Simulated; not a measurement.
Space group R-3m:H (No. 166). a = 3.859 Å, b = 3.859 Å, c = 22.209 Å, α = 90.00°, β = 90.00°, γ = 120.00°
```
atom site symmetry x y z
   K    3a       -3m  0.0000  0.0000  0.0000
  Cr    3b       -3m  0.6667  0.3333  0.8333
  Se    6c        3m  0.0000  0.0000  0.7740
```

Equation of state of this KCrSe₂ structure (not necessarily the ground state), with shape and atoms relaxed at each volume where symmetry leaves them free. Computed with DFT PBE, scalar-relativistic, plane waves, PAW.

Cutoff 420 eV; k points 9×9×9 on the computed 4-atom cell (Γ-centred); Gaussian smearing, width 0.02 eV; collinear spin.

```csv
V (Å³/atom),E − E(largest V) (meV/atom),P (GPa),gap on mesh (eV)
21.723,21.39,5.24,1.05
22.439,2.70,3.19,1.02
23.155,-7.58,1.46,1.00
23.871,-10.74,-0.01,0.97
24.587,-7.91,-1.24,0.95
25.303,0.00,-2.28,0.94
```

Question: Fit a third-order Birch–Murnaghan equation to E(V).

Answer: V0 = 23.87 Å³/atom, B0 = 45 GPa, B0' = 4.6.

 The cell holds one magnetic atom, so it can only be ferromagnetic; an antiferromagnetic order may lie lower.

Cost: 5 of the runs behind this (PBE fixed-volume relaxation; inputs of 4 atoms) took 92 s to 2.2 min of wall time each (median 1.8 min), on one thread (processor not recorded). Launch command: `dft run input.yaml --threads 1 --pin off --max-ram 2560MiB --backend cpu --events-out ev --progress --plain --runs-dir out`. The program was a development build.
